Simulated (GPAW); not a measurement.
Runs of GPAW 26.7.0 on InPd. The structure is cubic, space group Pm-3m (No. 221). Conventional cell: a = 3.272 Å, b = 3.272 Å, c = 3.272 Å, α = 90.00°, β = 90.00°, γ = 90.00°. Around In (site symmetry m-3m) lie 8 Pd at 2.83 Å. Pd (site symmetry m-3m) has 8 In at 2.83 Å as nearest neighbours. The cell comes from a database or a generator and needn't be the stable form of this composition.

```csv
task,level,potentials or basis,cell,k mesh,cutoff (eV),optimizer,fmax,max steps,convergence,kernel,gap on the mesh (eV),pressure (GPa),relaxed volume (Å³/atom)
relaxation of cell and atoms,PBEsol+D3(BJ),"PAW data sets generated in the run's folder for this functional, pw",relaxed,8 × 8 × 8,600,BFGS,0.02 eV/Å,60,density=1e-05 forces=0.0001,-,none,-0.1,(b)
relaxation of cell and atoms,PBEsol+D4,"PAW data sets generated in the run's folder for this functional, pw",relaxed,8 × 8 × 8,600,BFGS,0.02 eV/Å,60,density=1e-05 forces=0.0001,-,none,0.0,(a)
relaxation of cell and atoms,PBEsol+D3(BJ)+ATM,"PAW data sets generated in the run's folder for this functional, pw",relaxed,8 × 8 × 8,600,BFGS,0.02 eV/Å,60,density=1e-05 forces=0.0001,-,none,0.0,16.61
relaxation of cell and atoms,PBEsol+D3,"PAW data sets generated in the run's folder for this functional, pw",relaxed,8 × 8 × 8,600,BFGS,0.02 eV/Å,60,density=1e-05 forces=0.0001,-,none,0.0,16.71
relaxation of cell and atoms,PBEsol,"PAW data sets generated in the run's folder for this functional, pw",relaxed,8 × 8 × 8,600,BFGS,0.02 eV/Å,60,density=1e-05 forces=0.0001,-,none,0.1,17.08
```

Alike in all rows: no spin polarisation; smearing fermi-dirac 0.05 eV.

Problem. Fill in the values left out.

Solution. (a) 16.80; (b) 16.49.

Caveats: the real-space grid changes only in steps as the cell moves; pairwise dispersion overbinds metals, which lowers pressure and volume (some runs).

A k mesh can miss the band edges, and the runs leave out spin-orbit coupling on In, Pd.

A gap of «none» marks a metal or a gap under the smearing width.

Timing: 5 timed runs behind this (inputs of 2 atoms) needed 52 to 68 s of wall time each (median 66 s), on one thread of Arm Neoverse V1. For example: PBEsol cell relaxation, 52 s; PBEsol+D3 cell relaxation, 65 s; PBEsol+D3(BJ) cell relaxation, 66 s; PBEsol+D4 cell relaxation, 68 s. The times give a sense of scale, and aren't a controlled comparison. The hosts were shared with other jobs, which can slow a run.
